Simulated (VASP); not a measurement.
**GaAs: single point with PBE+D4**

Crystal: GaAs.

```
CELL_PARAMETERS angstrom
4.02004 0.00000 0.00000
-2.01002 3.48146 0.00000
0.00000 0.00000 6.62973
ATOMIC_POSITIONS crystal
As 0.66667 0.33333 0.87402
As 0.33333 0.66667 0.37402
Ga 0.66667 0.33333 0.49998
Ga 0.33333 0.66667 0.99998
```

Measurements of this composition are mostly on another form, of space group No. 216.

* Program: VASP 6.6.1
* Task: single point
* Functional: PBE
* Dispersion: D4
* Potentials or basis: VASP PAW PBE potentials, release 64 (As, Ga_d)
* Cutoff: 520 eV
* k mesh: 8 × 8 × 4
* Occupations: fermi-dirac, width 0.05 eV
* Spin: no spin polarisation

- Pressure: -1.3 GPa
- Largest force: 0.015 eV/Å
- Band gap on the k mesh: 0.33 eV, direct
- Dispersion energy per atom: -0.408 eV

Forces on the atoms (eV/Å):
```
As   0.000  0.000 -0.015
As   0.000  0.000 -0.015
Ga   0.000  0.000  0.015
Ga   0.000  0.000  0.015
```

Levels at points of the mesh, in eV from the valence-band top:
```
           k point  band 15  band 16  band 17  band 18  band 19  band 20  band 21  band 22
(0.00, 0.00, 0.00)    -1.21    -0.18     0.00     0.00     0.33     0.66     3.48     3.48
(0.50, 0.00, 0.00)    -4.01    -2.65    -2.35    -1.19     1.34     2.23     3.79     4.54
(0.00, 0.00, 0.50)    -0.69    -0.69    -0.69    -0.69     1.37     1.37     4.28     4.28
(0.50, 0.00, 0.50)    -2.16    -2.16    -2.04    -2.04     1.27     1.27     2.93     2.93
```

Run time: 46 s on 1 thread of Intel(R) Xeon(R) Platinum 8559C (Emerald Rapids), with other jobs on the host, peak memory 0.23 GiB.

PBE gaps usually lie below the measured ones, often by a third to a half.
